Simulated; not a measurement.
Notes on LiPt₂

```yaml
crystal:
  lattice:
    - [0.00000, 3.82754, 3.82754]
    - [3.82754, 0.00000, 3.82754]
    - [3.82754, 3.82754, 0.00000]
  atoms:
    - { symbol: Li, position: [0.00000, 0.00000, 0.00000] }
    - { symbol: Li, position: [0.25000, 0.25000, 0.25000] }
    - { symbol: Pt, position: [0.62500, 0.62500, 0.62500] }
    - { symbol: Pt, position: [0.12500, 0.62500, 0.62500] }
    - { symbol: Pt, position: [0.62500, 0.62500, 0.12500] }
    - { symbol: Pt, position: [0.62500, 0.12500, 0.62500] }
```

Method: PBE, no spin polarisation; PAW, plane waves to 420 eV, 8×8×8 Γ-centred mesh, fermi-dirac occupations (width 0.08 eV), atoms fixed.

- Formation energy: -0.38 eV an atom against the elements' usual phases (free molecules for gases, crystals otherwise, with no correction for O₂ or N₂), so it is bound against them; other compounds may still compete. Relaxing would lower it.
- Stress: The pressure is -9.3 GPa (compression positive), so with the atoms held at these fractions the cell would first shrink.
- Contacts: Pt–Pt at 2.71 Å: least valence density 0.42 e/Å³ and ELF 0.32 there. Li–Pt at 3.17 Å: least valence density 0.05 e/Å³ and ELF 0.02 there. Li–Li at 3.31 Å: least valence density 0.03 e/Å³ and ELF 0.04 there, so no covalent bond. Both are smooth PAW fields, read partly inside the augmentation spheres.
- Electronic structure: It is a metal, with about 2.9 states/eV a cell as the mean within 0.25 eV of the Fermi level, mostly Pt d (86 %).
- Charges: Bader charges in e: Li +0.90, Pt -0.45. In the mean Li gives up most and Pt takes most.

Origin: a database entry at a rescaled volume.

Timing: the run behind this (6 atoms in its input) took 44 s of wall time on one thread (processor not recorded). The program was a development build.
